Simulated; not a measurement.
# GaN: the effect of functional

GaN:

```
CELL_PARAMETERS angstrom
0.00000 2.14938 2.14938
2.14938 0.00000 2.14938
2.14938 2.14938 0.00000
ATOMIC_POSITIONS crystal
Ga 0.00000 0.00000 0.00000
N 0.50000 0.50000 0.50000
```

Measurements of this composition are mostly on another form, of space group No. 186.

The cell isn't the ideal one: volume scaled by 1.02.

Alike in all runs:

* Program: an electronic-structure code
* Task: single point
* Potentials or basis: all-electron LAPW, scalar-relativistic
* Cutoff: 342 eV (chosen from the basis error)
* Basis error allowed: 0.001 eV/atom
* k mesh: 11 × 11 × 11
* Occupations: fermi-dirac, width 0.05 eV
* Spin: no spin polarisation

Q: One run gave: gap on the mesh 0.36 eV; pressure -11.3 GPa. Which functional did it use?
A. PBEsol
B. r2SCAN
C. LDA

A: A.

```csv
functional,gap on the mesh (eV),pressure (GPa)
LDA,0.22,-16.9
PBEsol,0.36,-11.3
r2SCAN,0.94,-12.2
```

Caveats: an odd mesh through Γ misses points on the zone boundary, where band edges often lie.

Wall times with 2 atoms in the input: LDA single point, 9.9 s; PBEsol single point, 11 s; r2SCAN single point, 14 s. They ran on one thread of Arm Neoverse V1. Each time covers all that its run computed. The hosts were shared, and the program was a development build.
